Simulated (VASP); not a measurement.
**TiH2: single point with PBE**

The system is TiH2.

```
Ti H
1.0
    -1.59650    1.59650    2.13350
     1.59650   -1.59650    2.13350
     1.59650    1.59650   -2.13350
Ti H
1 2
Direct
  0.00000 0.00000 0.00000
  0.75000 0.25000 0.50000
  0.25000 0.75000 0.50000
```

| Item | Value |
| --- | --- |
| Program | VASP 6.6.1 |
| Task | single point |
| Functional | PBE |
| Potentials or basis | VASP PAW PBE potentials, release 64 (Ti_sv, H) |
| Cutoff | 520 eV |
| k mesh | 12 × 12 × 12 |
| Occupations | fermi-dirac, width 0.02 eV |
| Spin | collinear spin, typed start |
| Starting moments | [2.0, 0.0, 0.0] μB |

* Pressure: -1.2 GPa
* Band gap on the k mesh: none (metal or under the smearing width)
* Net moment: 0.00 μB per cell
* Valence electrons inside the program's atomic spheres: Ti 10.29; H 0.60

Stress tensor (GPa, compression positive):
```
-0.97  0.00  0.00
 0.00 -0.97  0.00
 0.00  0.00 -1.58
```

Levels at points of the mesh, in eV from the Fermi level:
Spin up:
```tsv
k point	band 3	band 4	band 5	band 6	band 7	band 8	band 9	band 10	band 11	band 12
(0.00, 0.00, 0.00)	-33.35	-33.32	-10.51	-0.34	-0.34	-0.06	0.52	1.26	1.67	14.15
(0.50, 0.00, 0.00)	-33.41	-33.37	-7.27	-5.17	-0.36	0.08	2.18	2.36	4.75	6.84
(0.50, 0.50, 0.00)	-33.46	-33.44	-5.74	-5.48	-3.00	2.23	2.35	2.53	6.79	7.70
(0.50, 0.50, 0.50)	-33.50	-33.50	-6.24	-4.71	-2.92	2.34	2.41	2.41	7.11	7.11
```
Spin down:
| k point | band 5 | band 6 | band 7 | band 8 | band 9 | band 10 |
| --- | --- | --- | --- | --- | --- | --- |
| (0.00, 0.00, 0.00) | -10.51 | -0.34 | -0.34 | -0.06 | 0.52 | 1.26 |
| (0.50, 0.00, 0.00) | -7.27 | -5.17 | -0.36 | 0.08 | 2.18 | 2.36 |
| (0.50, 0.50, 0.00) | -5.74 | -5.48 | -3.00 | 2.23 | 2.35 | 2.53 |
| (0.50, 0.50, 0.50) | -6.24 | -4.71 | -2.92 | 2.34 | 2.41 | 2.41 |

It took 84 s on 1 thread of AMD EPYC 7R13 Processor (Zen 3), with other jobs on the host, peak memory 0.19 GiB.
